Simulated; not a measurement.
Which way does CsBr + AgCl ⇌ CsCl + AgBr run?

Plane-wave DFT with scalar-relativistic PAW potentials, cutoff 420 eV, Γ-centred meshes chosen by cell and gap, Gaussian smearing with energies taken to zero width. Every cell was relaxed (cell and atoms) in a run of its own, within the symmetry of its start. Functional: PBE.

Total energies hold large constants for each element; a whole number of eV per atom of each element is taken off below, which cancels in a balanced reaction.

| compound | lowest structure computed | structures tried | V (Å³/atom) | gap on mesh (eV) | E (eV per formula unit, common shift removed) |
| --- | --- | --- | --- | --- | --- |
| CsBr | Fm-3m | 4 | 50.01 | 4.29 | -3.5624 |
| AgCl | P6_3mc | 10 | 27.83 | 1.31 | -0.9515 |
| CsCl | Fm-3m | 3 | 44.27 | 4.84 | -4.2292 |
| AgBr | P6_3mc | 8 | 31.44 | 1.14 | -0.4461 |

**Question.** Work out the reaction energy at 0 K.

**Answer.** ΔE = E(CsCl) + E(AgBr) − E(CsBr) − E(AgCl) = -0.161 eV, or -16 kJ per mole of reaction (-40 meV/atom). The right side is lower: Cs takes Cl and Ag takes Br. Pauling's electronegativities (Cs 0.79, Ag 1.93; Br 2.96, Cl 3.16) would pair Cs with Cl, the most ionic bond; the result follows that. All four are computed as solids; where they are solids at ordinary conditions entropy changes little. A lower structure that wasn't tried would shift the value, and mixed crystals may lie lower than either side. This functional puts CsBr lowest in Fm-3m, which isn't its usual phase at room temperature. This functional puts AgCl lowest in P6_3mc, which isn't its usual phase at room temperature. This functional puts CsCl lowest in Fm-3m, which isn't its usual phase at room temperature. This functional puts AgBr lowest in P6_3mc, which isn't its usual phase at room temperature.

Spin-orbit coupling is left out, which matters for the bands of heavy elements. An odd mesh misses points on the zone edge, so a gap read on it can be too wide.

Timing: 4 timed runs behind this (PBE cell relaxation; inputs of 2 to 4 atoms) needed 2.7 to 36 s of wall time each, on 1 to 2 threads of Arm Neoverse V2 or Intel Xeon Platinum 8488C (Sapphire Rapids), where recorded. Launch command of the longest: `dft run input.yaml --threads 1 --pin off --max-ram 2560MiB --backend cpu --events-out ev --progress --plain --runs-dir out`. Some hosts were shared, so the times are rough. The program was a development build.
